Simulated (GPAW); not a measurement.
# CuO (Tenorite) (C2/c) in GPAW: notebook

One crystal, CuO (Tenorite), is run at these levels: PBE, LDA+U; tasks: single point.

All numbers are computed with GPAW 26.7.0; they aren't measurements. Logs are shortened: lines on timing, memory, paths and dates and some standing lists are left out, and cuts for length are marked. The log counts tension as positive stress, the text compression.

## 1. The structure

It takes space group C2/c (No. 15, monoclinic). Conventional cell: a = 4.684 Å, b = 3.423 Å, c = 5.129 Å, α = 90.00°, β = 99.54°, γ = 90.00°. Cu (site symmetry -1) is surrounded by 4 O at 1.95 to 1.96 Å. Around O (site symmetry 2) lie 4 Cu at 1.95 to 1.96 Å.

## 2. Single point, PBE

Contents of run.py:

```python
from ase.dft.bandgap import bandgap
from ase.io import read, write
from ase.units import GPa
from gpaw import GPAW, PW

atoms = read('POSCAR')

calc = GPAW(mode=PW(550),
            xc='PBE',
            kpts={'size': (8, 8, 4), 'gamma': True},
            occupations={'name': 'fermi-dirac', 'width': 0.01},
            nbands=33,
            convergence={'density': 1e-05, 'energy': 1e-05},
            maxiter=150,
            txt='gpaw.txt')
atoms.calc = calc
energy = atoms.get_potential_energy()
forces = atoms.get_forces()
stress = atoms.get_stress()
calc.write('gs.gpw')
write('result.traj', atoms)
print(f'Energy: {energy:.6f} eV')
print('Forces (eV/A):')
print(forces.round(4))
print('Stress (GPa):', (stress / GPa).round(3))
print('Fermi level:', round(calc.get_fermi_level(), 4), 'eV')
print(f'Gap: {bandgap(calc)[0]:.4f} eV, direct: {bandgap(calc, direct=True)[0]:.4f} eV')
```

Contents of POSCAR:

```
CuO
1.0
    2.3418500000     -1.7113000000      0.0000000000
    2.3418500000      1.7113000000      0.0000000000
   -0.8500274268      0.0000000000      5.0578693947
Cu O
2 2
Direct
    0.5000000000      0.0000000000      0.5000000000
    0.0000000000      0.5000000000      0.0000000000
    0.4184000000      0.5816000000      0.7500000000
    0.5816000000      0.4184000000      0.2500000000
```

Potentials or basis: GPAW PAW data sets (gpaw-data 1.2.1), pw.

Command:

```sh
$ OMP_NUM_THREADS=1 python run.py
```

gpaw.txt:

```text
__  _  _
 | _ |_)|_||  |
 |__||  | ||/\| - 26.7.0

Input parameters:
  mode=PW(ecut=550.0),
  convergence={'density': 1e-05, 'energy': 1e-05},
  kpts=MonkhorstPack(size=(8, 8, 4), gamma=True),
  maxiter=150,
  nbands=33,
  occupations=Occupations(name='fermi-dirac', width=0.01),
  xc=XC(name='PBE')

Diagonalizing LCAO Hamiltonian
Converting LCAO to pw mode

          O

       Cu
           O
         Cu

Atoms  # Å, Bohr magnetons
|   | symbol |        x |         y |        z |    initial magnetic moments |
|---|--------|----------|-----------|----------|-----------------------------|
| 0 |     Cu | 0.745911 | -0.855650 | 2.528935 | ( 0.0000,  0.0000,  0.0000) |
| 1 |     Cu | 1.170925 |  0.855650 | 0.000000 | ( 0.0000,  0.0000,  0.0000) |
| 2 |      O | 1.704329 |  0.279284 | 3.793402 | ( 0.0000,  0.0000,  0.0000) |
| 3 |      O | 2.129343 | -0.279284 | 1.264467 | ( 0.0000,  0.0000,  0.0000) |

Unit cell  # Å
| periodic |         x |         y |        z |  lengths |    angles |
|----------|-----------|-----------|----------|----------|-----------|
|      yes |  2.341850 | -1.711300 | 0.000000 | 2.900484 | 97.690119 |
|      yes |  2.341850 |  1.711300 | 0.000000 | 2.900484 | 97.690119 |
|      yes | -0.850027 |  0.000000 | 5.057869 | 5.128800 | 72.314715 |

Number of symmetries: 2
Symmetry operations  # r_c * U_cc + t_c -> r_c
|   | kind |            matrix            |
|---|------|------------------------------|
| 0 |  E   |  1, 0, 0,  0, 1, 0,  0, 0, 1 |
| 1 |  i   | -1, 0, 0,  0,-1, 0,  0, 0,-1 |

BZ-sampling:
  Number of BZ points: 256
  Number of IBZ points: 132

  Monkhorst-Pack size: [8, 8, 4]
  Monkhorst-Pack shift: [0.0625, 0.0625, 0.125]

K-points  # in reciprocal-cell coordinates
|     |                                coordinates |     weight |
|-----|--------------------------------------------|------------|
|   0 | (  0.00000000,   0.00000000,   0.00000000) | 0.00390625 |
|   1 | (  0.00000000,   0.00000000,   0.25000000) | 0.00781250 |
|   2 | (  0.00000000,   0.00000000,   0.50000000) | 0.00390625 |
|   3 | (  0.00000000,   0.12500000,  -0.25000000) | 0.00781250 |
|   4 | (  0.00000000,   0.12500000,   0.00000000) | 0.00781250 |
|   5 | (  0.00000000,   0.12500000,   0.25000000) | 0.00781250 |
|   6 | (  0.00000000,   0.12500000,   0.50000000) | 0.00781250 |
|   7 | (  0.00000000,   0.25000000,  -0.25000000) | 0.00781250 |
|   8 | (  0.00000000,   0.25000000,   0.00000000) | 0.00781250 |
|   9 | (  0.00000000,   0.25000000,   0.25000000) | 0.00781250 |
| ... |                                            |            |
| 131 | (  0.50000000,   0.50000000,   0.50000000) | 0.00390625 |

Plane wave coefficients: 1206
Cutoff: 550.0 eV

Spin-components: 1 (collinear spins)
Bands:           33
Projectors:      22
Spin-degeneracy: 2
Datatype:        complex128

Density:
  Valence electrons: 34.0
  Components: 1
  Grid points: [16 16 28]
  Charge: 0.0  # |e|

Potential:
  Grid points: [16 16 28]

species:
  Cu:
    name:    Copper
    Z:       29.0
    valence: 11
    core:    18
    charge:  0.0  # [|e|]
    compensation charges:
      type: gauss
      rc: 0.33  # [Å]
      lmax: 2
    cutoffs:
      filter: 2.06  # [Å]
      core: 2.43  # [Å]
    projectors
    | kind |    occ | energy [eV] | rcut [Å] |
    |------|--------|-------------|----------|
    |   4s |  1.000 |      -4.609 |    1.164 |
    |   4p |  0.000 |      -0.698 |    1.164 |
    |   3d | 10.000 |      -5.039 |    1.058 |
    |    s |        |      22.603 |    1.164 |
    |    p |        |      26.513 |    1.164 |
    |    d |        |      22.172 |    1.058 |

    Using partial waves for Cu as LCAO basis

  O:
    name:    Oxygen
    Z:       8.0
    valence: 6
    core:    2
    charge:  0.0  # [|e|]
    compensation charges:
      type: gauss
      rc: 0.21  # [Å]
      lmax: 2
    cutoffs:
      filter: 1.17  # [Å]
      core: 0.83  # [Å]
    projectors
    | kind |    occ | energy [eV] | rcut [Å] |
    |------|--------|-------------|----------|
    |   2s |  2.000 |     -23.961 |    0.688 |
    |   2p |  4.000 |      -9.029 |    0.598 |
    |    s |        |       3.251 |    0.688 |
    |    p |        |      18.182 |    0.598 |
    |    d |        |       0.000 |    0.619 |

    Using partial waves for O as LCAO basis

Reference energy: -94124.608285  # eV

eigensolver:
  PPCG
  Converge bands: occupied
  niter=2

density mixing:
  MSR1-Mixer
  Pratt-step length: 0.05
  Maximum mixing coefficient: 0.75
  Old densities: 10
  SVD Regularization: 0.005
  Good broyden scale: 1.0
  Trust region scale: 1.0
  Backstep threshold: 4.0
  History deletion threshold: 6.0
  Fourier metric: weight=20.0, sigma=0.015

occupation numbers:
  Fermi-Dirac:
    width: 0.0100  # eV

poisson solver:
  ecut: 4400.0  # eV

xc functional:
  name: PBE with 2 nearest neighbor stencil

convergence criteria:
- Maximum integral of absolute [dens]ity change: 1e-05 electrons / valence electron
- Maximum [total energy] change in last 3 cyles: 1e-05 eV / valence electron
- Maximum integral of absolute [eigenst]ate change: 4e-08 eV^2 / valence electron
maximum number of iterations: 150

SCF iterations
|iter     | |      energy | eigst |  dens |
|---------|-|-------------|-------|-------|
|iter:   1| |  -25.322150 | -0.07 |       |
|iter:   2| |  -22.869452 | -1.99 | -0.90 |
|iter:   3| |  -19.441327 | -1.37 | -0.99 |
|iter:   4| |  -19.388427 | -3.43 | -1.59 |
|iter:   5| |  -19.545222 | -2.91 | -1.75 |
|iter:   6| |  -19.353520 | -3.18 | -1.58 |
|iter:   7| |  -19.350485 | -3.92 | -2.38 |
|iter:   8| |  -19.350394 | -5.71 | -2.85 |
|iter:   9| |  -19.350428c| -5.74 | -3.18 |
|iter:  10| |  -19.350418c| -6.69 | -3.61 |
|iter:  11| |  -19.350417c| -8.04c| -4.33 |
|iter:  12| |  -19.350417c| -8.05c| -4.95 |
|iter:  13| |  -19.350417c| -8.90c| -5.45c|

Converged in 13 steps
Energy contributions relative to reference atoms: (reference = -94124.608285)

Energy contributions:
  Kinetic:           1.234886
  Coulomb:          -5.745274
  Zero:              0.304733
  External:          0.000000
  Xc:              -15.144325
  Entropy:          -0.000874
  Spinorbit:         0.000000
  ----------------------------
  Free energy:     -19.350854
  Extrapolated:    -19.350417

dipole moment: (-8.308478, -0.000000, -10.961603)  # |e|*Ang

Fermi level: 6.570
Eigenvalues  # (at kpt = [0.000, 0.000, 0.000])
| band index |      eig [eV] | occ [0-2] |
|------------|---------------|-----------|
|          0 |       -13.401 |     2.000 |
|        ... |               |           |
|          8 |         3.477 |     2.000 |
|          9 |         3.570 |     2.000 |
|         10 |         3.883 |     2.000 |
|         11 |         3.925 |     2.000 |
|         12 |         4.156 |     2.000 |
|         13 |         4.326 |     2.000 |
|         14 |         4.383 |     2.000 |
|         15 |         4.887 |     2.000 |
|         16 |         6.763 |     0.000 |
|         17 |         7.502 |     0.000 |
|         18 |         8.268 |     0.000 |
|         19 |        12.580 |     0.000 |
|         20 |        14.724 |     0.000 |
|         21 |        19.930 |     0.000 |
|         22 |        22.262 |     0.000 |
|         23 |        22.988 |     0.000 |
|        ... |               |           |
|         32 |        31.088 |     0.000 |

No gap
No difference between direct/indirect transitions

Forces  # eV/Ang
|        x |        y |        z |
|----------|----------|----------|
|  0.00000 |  0.00000 |  0.00000 |  # Cu   0
|  0.00000 |  0.00000 |  0.00000 |  # Cu   1
|  0.00000 | -0.18384 |  0.00004 |  # O    2
| -0.00000 |  0.18384 | -0.00004 |  # O    3

Stress tensor  # eV/Ang^3
|         x |         y |         z |
|-----------|-----------|-----------|
| -0.000098 |  0.000001 |  0.009852 |
|  0.000001 |  0.000247 | -0.000000 |
|  0.009852 | -0.000000 |  0.003734 |

# Writing to gs.gpw (mode='')
```

It took 1.8 min on 1 thread of Arm Neoverse V1, shared host; peak memory 0.25 GiB.

The run converged, but some of its settings lie outside the range that counts as converged, so its numbers aren't taken as properties of the crystal.

Results:

* Free energy: -19.3509 eV
* Pressure: -0.2 GPa
* Largest force: 0.184 eV/Å
* Band gap on the k mesh: none (metal or under the smearing width)

Caveat: with this Cu data set, volumes or pressures lay over 1.5 % or 2 GPa off other programs in two to four cells of ten; the cutoff is short for stress and forces, so pressures can be off by a GPa or more; the run has no spin polarisation; semilocal functionals often make such compounds metallic where correlation or magnetic order opens a gap, which also shifts bond lengths.

## 3. Single point, LDA+U (volume scaled by 0.92)

run.py: that of step 2 with these lines changed.

```diff
@@ -1,3 +1,4 @@
+from ase import Atoms
 from ase.dft.bandgap import bandgap
-from ase.io import read, write
+from ase.io import write
 from ase.units import GPa
@@ -5,8 +6,17 @@
 
-atoms = read('POSCAR')
+atoms = Atoms(['Cu', 'Cu', 'O', 'O'],
+              cell=[[2.2776571427, -1.6643912583, 0.0],
+                    [2.2776571427, 1.6643912583, 0.0],
+                    [-0.8267271773, 0.0, 4.9192272578]],
+              scaled_positions=[[0.5, 0.0, 0.5],
+                                [0.0, 0.5, 0.0],
+                                [0.4184, 0.5816, 0.75],
+                                [0.5816, 0.4184, 0.25]],
+              pbc=True)
 
-calc = GPAW(mode=PW(550),
-            xc='PBE',
-            kpts={'size': (8, 8, 4), 'gamma': True},
+calc = GPAW(mode=PW(600),
+            xc='LDA',
+            kpts={'size': (8, 8, 5), 'gamma': True},
             occupations={'name': 'fermi-dirac', 'width': 0.01},
+            setups={'Cu': ':d,8.0'},
             nbands=33,
```

Potentials or basis: the program's PAW data sets (release 1.2.1) made for this functional, pw.

Command:

```sh
$ OMP_NUM_THREADS=1 python run.py
```

Wall time 2.3 min (1 thread of Arm Neoverse V1, shared host); peak memory 0.29 GiB.

It converged, with:

| Quantity | Value |
| --- | --- |
| Free energy | -22.1615 eV |
| Pressure | 1.2 GPa |
| Largest force | 0.079 eV/Å |
| Band gap on the k mesh | none (metal or under the smearing width) |

Forces on the atoms (eV/Å):
```
Cu   0.000  0.000  0.000
Cu   0.000  0.000  0.000
O    0.000  0.079  0.000
O    0.000 -0.079  0.000
```

Stress tensor (GPa, compression positive):
```
 2.30  0.00 -1.98
 0.00 -0.75  0.00
-1.98  0.00  2.08
```

Levels at points of the mesh, in eV from the Fermi level:
```tsv
k point	band 14	band 15	band 16	band 17	band 18	band 19	band 20	band 21
(0.00, 0.00, 0.00)	-3.02	-2.96	-2.49	0.21	1.08	2.37	6.79	9.03
(0.00, 0.50, 0.00)	-3.16	-2.85	-2.18	0.09	0.34	5.48	7.36	7.80
(0.50, 0.00, 0.00)	-3.16	-2.85	-2.18	0.09	0.34	5.48	7.36	7.80
(0.50, 0.50, 0.00)	-3.87	-2.77	-2.37	-1.25	1.26	3.79	8.00	9.41
```

Caveat: with this Cu data set, volumes or pressures lay over 1.5 % or 2 GPa off other programs in two to four cells of ten; the cutoff is short for stress and forces, so pressures can be off by a GPa or more; the run has no spin polarisation; U without spin polarisation on a metal has little footing.
